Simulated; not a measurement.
Superlattices of relaxed bulk Mg2Si (Fm-3m, 21.49 Å³/atom, gap on the mesh 0.22 eV) and Mg2Sn in the same structure; m/n counts planes of the exchanged element, first for Mg2Si. Cell and atoms are relaxed, and the formation energy counts from both relaxed end members.

All numbers below come from DFT PBE, scalar-relativistic, plane waves, PAW.

Settings: cutoff 420 eV, Γ-centred mesh 9×9×2 on the computed 18-atom cell, Gaussian smearing of 0.10 eV; no spin polarisation.

Start (3/3 along [111]):

```xyz
18
Lattice="4.6607 0.0000 0.0000 -2.3303 4.0362 0.0000 0.0000 0.0000 22.8325" Properties=species:S:1:pos:R:3 pbc="T T T"
Mg    2.3303    1.3454    4.7568
Si    0.0000    0.0000    0.0000
Mg    0.0000    0.0000    2.8541
Mg    0.0000    2.6908    0.9514
Mg    2.3303    1.3454   10.4649
Si    0.0000    2.6908    3.8054
Mg    0.0000    2.6908    6.6595
Mg   -2.3303    4.0362    8.5622
Si    2.3303    1.3454    7.6108
Mg    2.3303    1.3454   16.1730
Sn    4.6607    0.0000   11.4162
Mg    0.0000    0.0000   14.2703
Mg    0.0000    2.6908   12.3676
Mg    2.3303    1.3454   21.8811
Sn    0.0000    2.6908   15.2216
Mg    0.0000    2.6908   18.0757
Mg   -2.3303    4.0362   19.9784
Sn    2.3303    1.3454   19.0270
```

Question: What does the relaxation give?

Answer: The free energy falls by 18 meV/atom.

```
formation energy (meV/atom) : 18.6
volume (Å³/atom)            : 23.88
gap on the mesh (eV)        : 0
```

Relaxed structure:
```yaml
crystal:
  lattice:
    - [4.66531, 0.00000, 0.00000]
    - [-2.33265, 4.04027, 0.00000]
    - [0.00000, 0.00000, 22.80776]
  atoms:
    - { symbol: Mg, position: [0.66667, 0.33333, 0.20497] }
    - { symbol: Si, position: [0.00000, 0.00000, 0.00824] }
    - { symbol: Mg, position: [0.00000, 0.00000, 0.12836] }
    - { symbol: Mg, position: [0.33333, 0.66667, 0.04765] }
    - { symbol: Mg, position: [0.66667, 0.33333, 0.44481] }
    - { symbol: Si, position: [0.33333, 0.66667, 0.16667] }
    - { symbol: Mg, position: [0.33333, 0.66667, 0.28568] }
    - { symbol: Mg, position: [0.00000, 0.00000, 0.36187] }
    - { symbol: Si, position: [0.66667, 0.33333, 0.32509] }
    - { symbol: Mg, position: [0.66667, 0.33333, 0.71225] }
    - { symbol: Sn, position: [0.00000, 0.00000, 0.49180] }
    - { symbol: Mg, position: [0.00000, 0.00000, 0.62108] }
    - { symbol: Mg, position: [0.33333, 0.66667, 0.53617] }
    - { symbol: Mg, position: [0.66667, 0.33333, 0.97147] }
    - { symbol: Sn, position: [0.33333, 0.66667, 0.66667] }
    - { symbol: Mg, position: [0.33333, 0.66667, 0.79717] }
    - { symbol: Mg, position: [0.00000, 0.00000, 0.88852] }
    - { symbol: Sn, position: [0.66667, 0.33333, 0.84153] }
```

Small energy differences in metals hang on the k mesh (about 10 mJ/m² or 1 to 2 meV/atom on the mesh of the relaxation).

Time: 6.7 min on 2 threads of Intel(R) Xeon(R) Platinum 8259CL CPU @ 2.50GHz (Skylake/Cascade Lake), on a shared host, peak memory 1.4 GiB.